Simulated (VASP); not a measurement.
# NaCrO2 (R-3m) in VASP: a series of runs

Runs on NaCrO2. Level: PBE. Tasks: single point.

Program: VASP 6.6.1. These are calculated values, not measurements. Logs are shortened: lines on timing, memory, paths and dates and some standing lists are left out, and cuts for length are marked.

### Step 1. The structure

The structure is trigonal, space group R-3m (No. 166). Conventional cell: a = 2.991 Å, b = 2.991 Å, c = 15.762 Å, α = 90.00°, β = 90.00°, γ = 120.00°. Cr (site symmetry -3m) has 6 O at 2.02 Å as nearest neighbours. Na (site symmetry -3m) is surrounded by 6 O at 2.34 Å. O (site symmetry 3m) has 3 Cr at 2.02 Å as nearest neighbours.

The cell is a database's computed one.

### Step 2. Single point, PBE, collinear spin, ferromagnetic start

INCAR

```
SYSTEM = NaCrO2
PREC = Accurate
ENCUT = 520
EDIFF = 1E-6
ISMEAR = 0
SIGMA = 0.015
LREAL = .False.
LASPH = .True.
NELM = 120
ALGO = Fast
ISIF = 2
LWAVE = .False.
LCHARG = .True.
ISPIN = 2
MAGMOM = 3 0 0 0
LORBIT = 11
LMAXMIX = 4
GGA = PE
LELF = .True.
LVHAR = .True.
NBANDS = 28
```

KPOINTS

```
Automatic mesh
0
Gamma
  10 10 10
  0 0 0
```

POSCAR

```
NaCrO2
1.0
    1.4954021916      0.8633708579      5.2541103959
   -1.4954021916      0.8633708579      5.2541103959
    0.0000000000     -1.7267417157      5.2541103959
Cr Na O
1 1 2
Direct
    0.0000000000      0.0000000000      0.0000000000
    0.5000000000      0.5000000000      0.5000000000
    0.7328037200      0.7328037200      0.7328037200
    0.2671962800      0.2671962800      0.2671962800
```

Potentials or basis: VASP PAW PBE potentials, release 64 (Cr_pv, Na_pv, O).

Started as:

```sh
cat potpaw_PBE.64/Cr_pv/POTCAR potpaw_PBE.64/Na_pv/POTCAR potpaw_PBE.64/O/POTCAR > POTCAR
mpirun -np 1 vasp_std > vasp.out
```

OUTCAR:

```text
SYSTEM = NaCrO2
   PREC = Accurate
   ENCUT = 520
   EDIFF = 1E-6
   ISMEAR = 0
   LREAL = .False.
   LASPH = .True.
   NELM = 120
   ISIF = 2
   ISPIN = 2
   LORBIT = 11
   GGA = PE

 ion  position               nearest neighbor table
   1  0.000  0.000  0.000-   3 2.02   4 2.02   3 2.02   3 2.02   4 2.02   4 2.02
   2  0.500  0.500  0.500-   4 2.34   3 2.34   4 2.34   4 2.34   3 2.34   3 2.34
   3  0.733  0.733  0.733-   1 2.02   1 2.02   1 2.02   2 2.34   2 2.34   2 2.34
   4  0.267  0.267  0.267-   1 2.02   1 2.02   1 2.02   2 2.34   2 2.34   2 2.34

  LATTYP: Found a trigonal (rhomboedric) cell.
 ALAT       =     5.5305798073
 COS(alpha) =     0.8537807022

  Lattice vectors:

 A1 = (   1.4954021916,   0.8633708579,   5.2541103959)
 A2 = (  -1.4954021916,   0.8633708579,   5.2541103959)
 A3 = (   0.0000000000,  -1.7267417157,   5.2541103959)

Analysis of symmetry for initial positions (statically):
=====================================================================
 Subroutine PRICEL returns:
 Original cell was already a primitive cell.

 Routine SETGRP: Setting up the symmetry group for a
 trigonal (rhombohedral) supercell.

 Subroutine GETGRP returns: Found 12 space group operations
 (whereof 12 operations were pure point group operations)
 out of a pool of 12 trial point group operations.

The static configuration has the point symmetry D_3d.

Analysis of symmetry for dynamics (positions and initial velocities):
=====================================================================
 Subroutine PRICEL returns:
 Original cell was already a primitive cell.

 Routine SETGRP: Setting up the symmetry group for a
 trigonal (rhombohedral) supercell.

 Subroutine GETGRP returns: Found 12 space group operations
 (whereof 12 operations were pure point group operations)
 out of a pool of 12 trial point group operations.

The dynamic configuration has the point symmetry D_3d.

Analysis of structural, dynamic, and magnetic symmetry:
=====================================================================
 Subroutine PRICEL returns:
 Original cell was already a primitive cell.

 Routine SETGRP: Setting up the symmetry group for a
 trigonal (rhombohedral) supercell.

 Subroutine GETGRP returns: Found 12 space group operations
 (whereof 12 operations were pure point group operations)
 out of a pool of 12 trial point group operations.

The overall configuration has the point symmetry D_3d.

 Subroutine INISYM returns: Found 12 space group operations
 (whereof 12 operations are pure point group operations),
 and found     1 'primitive' translations

----------------------------------------------------------------------------------------

                                     Primitive cell

  volume of cell :      40.7011

  direct lattice vectors                    reciprocal lattice vectors
     1.495402192  0.863370858  5.254110396     0.334358210  0.193041803  0.063442392
    -1.495402192  0.863370858  5.254110396    -0.334358210  0.193041803  0.063442392
     0.000000000 -1.726741716  5.254110396     0.000000000 -0.386083605  0.063442392

  length of vectors
     5.530579807  5.530579807  5.530579807     0.391261405  0.391261405  0.391261405

  position of ions in fractional coordinates (direct lattice)
     0.000000000  0.000000000  0.000000000
     0.500000000  0.500000000  0.500000000
     0.732803720  0.732803720  0.732803720
     0.267196280  0.267196280  0.267196280

  ion indices of the primitive-cell ions
   primitive index   ion index
                 1           1
                 2           2
                 3           3
                 4           4

----------------------------------------------------------------------------------------

 KPOINTS: Automatic mesh

Automatic generation of k-mesh.
 Grid dimensions read from file:
 generate k-points for:   10   10   10

 Generating k-lattice:

  Cartesian coordinates                     Fractional coordinates (reciprocal lattice)
     0.033435821  0.019304180  0.006344239     0.100000000  0.000000000 -0.000000000
    -0.033435821  0.019304180  0.006344239     0.000000000  0.100000000 -0.000000000
     0.000000000 -0.038608361  0.006344239    -0.000000000 -0.000000000  0.100000000

  Length of vectors
     0.039126141  0.039126141  0.039126141

  Shift w.r.t. Gamma in fractional coordinates (k-lattice)
     0.000000000  0.000000000  0.000000000

 Subroutine IBZKPT returns following result:
 ===========================================

 Found    116 irreducible k-points:

 Following reciprocal coordinates:
            Coordinates               Weight
  0.000000  0.000000  0.000000      1.000000
  0.100000  0.000000  0.000000      6.000000
  0.200000  0.000000  0.000000      6.000000
  0.300000  0.000000 -0.000000      6.000000
  0.400000  0.000000 -0.000000      6.000000
  0.500000 -0.000000 -0.000000      3.000000
[... 16 lines left out ...]
  0.300000  0.300000 -0.000000      6.000000
  0.400000  0.300000  0.000000     12.000000
 [... further k-points ...]
   k-points           NKPTS =    116   k-points in BZ     NKDIM =    116   number of bands    NBANDS=     28
   number of dos      NEDOS =    301   number of ions     NIONS =      4
   total plane-waves  NPLWV =  74088
   dimension x,y,z NGX =    42 NGY =   42 NGZ =   42
   dimension x,y,z NGXF=    84 NGYF=   84 NGZF=   84
   ions per type =               1   1   2
   NGX,Y,Z   is equivalent  to a cutoff of  12.62, 12.62, 12.62 a.u.
   NGXF,Y,Z  is equivalent  to a cutoff of  25.25, 25.25, 25.25 a.u.
 SYSTEM =  NaCrO2
   PREC   = accura    normal or accurate (medium, high low for compatibility)
   ISTART =      0    job   : 0-new  1-cont  2-samecut
   ICHARG =      2    charge: 1-file 2-atom 10-const
   ISPIN  =      2    spin polarized calculation?
   LNONCOLLINEAR =      F non collinear calculations
   LSORBIT =      F    spin-orbit coupling
   LASPH  =      T    aspherical Exc in radial PAW
   ENCUT  =  520.0 eV  38.22 Ry    6.18 a.u.  10.28 10.28 10.28*2*pi/ulx,y,z
   NELM   =    120;   NELMIN=  2; NELMDL= -5     # of ELM steps
   EDIFF  = 0.1E-05   stopping-criterion for ELM
   LREAL  =      F    real-space projection
   EDIFFG = 0.1E-04   stopping-criterion for IOM
   NSW    =      0    number of steps for IOM
   IBRION =     -1    ionic relax: 0-MD 1-quasi-New 2-CG
   NFREE  =      0    steps in history (QN), initial steepest desc. (CG)
   ISIF   =      2    stress and relaxation
   ISYM   =      2    0-nonsym 1-usesym 2-fastsym
   POTIM  = 0.5000    time-step for ionic-motion
   TEBEG  =    0.0;   TEEND  =   0.0 temperature during run
   PSTRESS=    0.0 pullay stress
   NELECT =      31.0000    total number of electrons
   NUPDOWN=      -1.0000    fix difference up-down
   EMIN   =  10.00;   EMAX   =-10.00  energy-range for DOS
   EFERMI =   0.00;   METHOD = LEGACY
   ISMEAR =     0;   SIGMA  =   0.01  broadening in eV -4-tet -1-fermi 0-gaus
   EFERMI_NEDOS =   21; number of points for ismear=-14 and -15
   IALGO  =     68    algorithm
   IMIX   =      4    mixing-type and parameters
     AMIX     =   0.40;   BMIX     =  1.00
     AMIX_MAG =   1.60;   BMIX_MAG =  1.00
  volume/ion in A,a.u.               =      10.18        68.67
  Fermi-wavevector in a.u.,A,eV,Ry     =   1.495065  2.825263 30.412011  2.235220
  Thomas-Fermi vector in A             =   2.607258
   LORBIT       =     11    0 simple, 1 ext, 2 COOP (PROOUT), +10 PAW based schemes
   GGA     = PE    functional components
   LHFCALC =     F    Hartree Fock is set to
   AEXX    =    0.0000 exact exchange contribution
   IVDW    =     0    specifies the selected vdW correction
   LEPSILON=     F    determine dielectric tensor
   LRPA    =     F    only Hartree local field effects (RPA)
 spin polarized calculation
 RMM-DIIS sequential band-by-band and
 Gauss-broadening in eV      SIGMA  =   0.01
  energy-cutoff  :      520.00
  volume of cell :       40.70
 maximum number of plane-waves:      1121
 NGX is ok and might be reduce to    42
   NGX = 21   NGY = 21   NGZ = 21

 number of electron      30.9999998 magnetization       2.9999820

 Free energy of the ion-electron system (eV)
  ---------------------------------------------------
  ext. energy  EPLUGINS =         0.00000000
  ---------------------------------------------------
  free energy    TOTEN  =       -28.36965000 eV

  energy without entropy =      -28.36965000  energy(sigma->0) =      -28.36965000

 E-fermi :   6.0426     XC(G=0): -11.2919

 val. band max:        5.8096215013   @ k =   0.5000   0.3000   0.3000
 cond. band min:       7.1365769039   @ k =   0.5000   0.5000  -0.0000
 fundamental gap:      1.3269554025
 Fermi energy:         6.0426180876

 spin component 1

 k-point     1 :       0.0000    0.0000    0.0000
  band No.  band energies     occupation
      1     -38.4854      1.00000
      2     -38.4030      1.00000
      3     -38.4030      1.00000
      4     -17.5452      1.00000
      5     -17.3954      1.00000
      6     -17.3954      1.00000
[... 19 lines left out ...]
     26      22.3184      0.00000
     27      23.1845      0.00000

 k-point     2 :       0.1000    0.0000    0.0000
  band No.  band energies     occupation
      1     -38.4824      1.00000
      2     -38.4192      1.00000
      3     -38.4066      1.00000
      4     -17.5349      1.00000
      5     -17.4244      1.00000
      6     -17.4005      1.00000
[... 19 lines left out ...]
     26      22.5990      0.00000
     27      23.1544      0.00000

 k-point     3 :       0.2000    0.0000    0.0000
  band No.  band energies     occupation
      1     -38.4750      1.00000
      2     -38.4611      1.00000
      3     -38.4160      1.00000
      4     -17.5096      1.00000
      5     -17.4956      1.00000
      6     -17.4138      1.00000
[... 594 lines left out ...]
      1     -38.5131      1.00000
      2     -38.4650      1.00000
      3     -38.4276      1.00000
      4     -17.5852      1.00000
      5     -17.4730      1.00000
      6     -17.4302      1.00000
[... 19 lines left out ...]
     26      22.3923      0.00000
     27      22.7981      0.00000

 k-point    24 :       0.4000    0.3000    0.0000
  band No.  band energies     occupation
      1     -38.5346      1.00000
      2     -38.4599      1.00000
      3     -38.4411      1.00000
      4     -17.6186      1.00000
      5     -17.4585      1.00000
      6     -17.4467      1.00000
[... 19 lines left out ...]
     26      21.4103      0.00000
     27      21.9820      0.00000

 [... further k-points ...]

 spin component 2

 k-point     1 :       0.0000    0.0000    0.0000
  band No.  band energies     occupation
      1     -35.5207      1.00000
      2     -35.5109      1.00000
      3     -35.5109      1.00000
      4     -17.5475      1.00000
      5     -17.3957      1.00000
      6     -17.3957      1.00000
[... 19 lines left out ...]
     26      22.9911      0.00000
     27      23.4552      0.00000

 k-point     2 :       0.1000    0.0000    0.0000
  band No.  band energies     occupation
      1     -35.5299      1.00000
      2     -35.5168      1.00000
      3     -35.5149      1.00000
      4     -17.5374      1.00000
      5     -17.4245      1.00000
      6     -17.4008      1.00000
[... 19 lines left out ...]
     26      23.1928      0.00000
     27      23.4912      0.00000

 k-point     3 :       0.2000    0.0000    0.0000
  band No.  band energies     occupation
      1     -35.5794      1.00000
      2     -35.5256      1.00000
      3     -35.5069      1.00000
      4     -17.5121      1.00000
      5     -17.4956      1.00000
      6     -17.4142      1.00000
[... 594 lines left out ...]
      1     -35.6401      1.00000
      2     -35.5388      1.00000
      3     -35.4946      1.00000
      4     -17.5843      1.00000
      5     -17.4764      1.00000
      6     -17.4305      1.00000
[... 19 lines left out ...]
     26      22.8836      0.00000
     27      23.2075      0.00000

 k-point    24 :       0.4000    0.3000    0.0000
  band No.  band energies     occupation
      1     -35.6652      1.00000
      2     -35.5547      1.00000
      3     -35.4877      1.00000
      4     -17.6175      1.00000
      5     -17.4608      1.00000
      6     -17.4483      1.00000
[... 19 lines left out ...]
     26      21.9227      0.00000
     27      22.5961      0.00000

 [... further k-points ...]

 [bands above 27 left out]

------------------------ aborting loop because EDIFF is reached ----------------------------------------

  FORCE on cell =-STRESS in cart. coord.  units (eV):
  Direction    XX          YY          ZZ          XY          YZ          ZX
  --------------------------------------------------------------------------------------
  -------------------------------------------------------------------------------------
  Total        1.2476577      1.2476577      1.0861370     -0.0000000      0.0000000      0.0000000
  in kB       49.1134229     49.1134229     42.7552419     -0.0000000      0.0000000      0.0000000
  external PRESSURE =      46.9940292 kB  Pullay stress =       0.0000000 kB

 VOLUME and BASIS-vectors are now :
 -----------------------------------------------------------------------------
  energy-cutoff  :      520.00
  volume of cell :       40.70
      direct lattice vectors                 reciprocal lattice vectors
     1.495402192  0.863370858  5.254110396     0.334358210  0.193041803  0.063442392
    -1.495402192  0.863370858  5.254110396    -0.334358210  0.193041803  0.063442392
     0.000000000 -1.726741716  5.254110396     0.000000000 -0.386083605  0.063442392

 POSITION                                       TOTAL-FORCE (eV/Angst)
 -----------------------------------------------------------------------------------
      0.00000      0.00000      0.00000        -0.000000      0.000000      0.000000
      0.00000      0.00000      7.88117         0.000000      0.000000      0.000000
      0.00000      0.00000     11.55069        -0.000000     -0.000000     -0.004627
      0.00000      0.00000      4.21164        -0.000000      0.000000      0.004627
 -----------------------------------------------------------------------------------
    total drift:                                0.000000      0.000000      0.000000

  FREE ENERGIE OF THE ION-ELECTRON SYSTEM (eV)
  ---------------------------------------------------
  free  energy   TOTEN  =       -28.3696500024 eV

  energy  without entropy=      -28.3696500024  energy(sigma->0) =      -28.36965000

 total charge

# of ion       s       p       d       tot
------------------------------------------
    1        0.293   6.336   4.078  10.707
    2        0.067   6.010   0.000   6.077
    3        1.553   3.489   0.000   5.042
    4        1.553   3.489   0.000   5.042
--------------------------------------------------
tot          3.467  19.324   4.078  26.869

 magnetization (x)

# of ion       s       p       d       tot
------------------------------------------
    1        0.031   0.028   2.775   2.834
    2        0.001  -0.001   0.000  -0.001
    3       -0.001   0.014   0.000   0.013
    4       -0.001   0.014   0.000   0.013
--------------------------------------------------
tot          0.030   0.055   2.775   2.860
```

Run time: 15 min. Hardware: 1 thread of Intel Xeon Platinum 8488C (Sapphire Rapids), shared host; peak memory 0.45 GiB.

What came out:

| Property | Result |
| --- | --- |
| Free energy | -28.3697 eV |
| Pressure | 4.7 GPa |
| Largest force | 0.005 eV/Å |
| Band gap on the k mesh | 1.33 eV, indirect (least direct gap 1.56 eV) |
| Net moment | 3.00 μB per cell |
| Site moments | Cr +2.83; Na -0.00; O +0.01 μB |
| Valence electrons inside the program's atomic spheres | Cr 10.71; Na 6.08; O 5.04 |

Forces in eV/Å, atoms in the order of the input:
```
Cr   0.000  0.000  0.000
Na   0.000  0.000  0.000
O    0.000  0.000 -0.005
O    0.000  0.000  0.005
```

Stress tensor (GPa, compression positive):
```
4.91 0.00 0.00
0.00 4.91 0.00
0.00 0.00 4.28
```

Levels at points of the mesh, in eV from the valence-band top:
Spin up:
```csv
k point,band 15,band 16,band 17,band 18,band 19,band 20
"(0.00, 0.00, 0.00)",-1.20,-1.20,-0.23,2.67,2.67,3.23
"(0.50, 0.00, 0.00)",-1.13,-0.47,-0.21,2.31,2.68,5.52
"(0.50, 0.50, 0.00)",-1.31,-0.47,-0.23,2.46,2.69,5.52
"(0.50, 0.50, 0.50)",-1.19,-1.19,-0.13,2.72,2.72,5.11
```
Spin down:
| k point | band 12 | band 13 | band 14 | band 15 | band 16 | band 17 |
| --- | --- | --- | --- | --- | --- | --- |
| (0.00, 0.00, 0.00) | -2.62 | -2.37 | -2.37 | 1.91 | 1.91 | 2.69 |
| (0.50, 0.00, 0.00) | -4.19 | -3.53 | -3.43 | 1.56 | 2.87 | 2.90 |
| (0.50, 0.50, 0.00) | -3.89 | -3.43 | -3.23 | 1.33 | 2.87 | 2.93 |
| (0.50, 0.50, 0.50) | -3.90 | -2.43 | -2.43 | 1.92 | 1.92 | 2.64 |

Caveat: a cell with one magnetic atom can't hold antiferromagnetic order, which such compounds often take. A k mesh can miss the band edges.

(Part 1 of 2 ends here.)
